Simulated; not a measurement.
BaZn2As2:

```
Ba As Zn
1.0
    -2.05379    2.05379    6.81097
     2.05379   -2.05379    6.81097
     2.05379    2.05379   -6.81097
Ba As Zn
1 2 2
Direct
  0.00000 0.00000 0.00000
  0.36139 0.36139 0.00000
  0.63861 0.63861 0.00000
  0.25000 0.75000 0.50000
  0.75000 0.25000 0.50000
```

The cell is a database's computed one.

Base run:

| Property | Result |
| --- | --- |
| Program | unnamed code |
| Functional | LDA |
| Potentials or basis | built-in PAW |
| Cutoff | 420 eV (not typed: the program's choice for these potentials) |
| k mesh | 7 × 7 × 7 |
| Occupations | fermi-dirac, width 0.05 eV |
| Spin | spin-orbit coupling, no magnetisation |

Its results: band gap on the k mesh none (metal or under the smearing width); pressure -3.7 GPa; largest force 0.027 eV/Å.

Question: The run is repeated on the same cell with these changes: functional from LDA to PBEsol. What comes out?

Answer: Band gap on the k mesh none (metal or under the smearing width); pressure -1.5 GPa; largest force 0.203 eV/Å.

PBEsol binds less tightly than LDA, so the same cell stands under more pressure.

Caveats: the PAW data sets come from PBE, with cores solved anew for the run's functional, which leaves a small shift of forces and pressure.

Wall time of the runs with 5 atoms in the input: LDA band structure with spin-orbit coupling, 84 s; PBEsol band structure with spin-orbit coupling, 93 s. They ran on 2 threads of AMD EPYC 9R45 (Zen 5). This isn't a like-for-like benchmark. The hosts were shared, so the times are rough. The program was a development build.
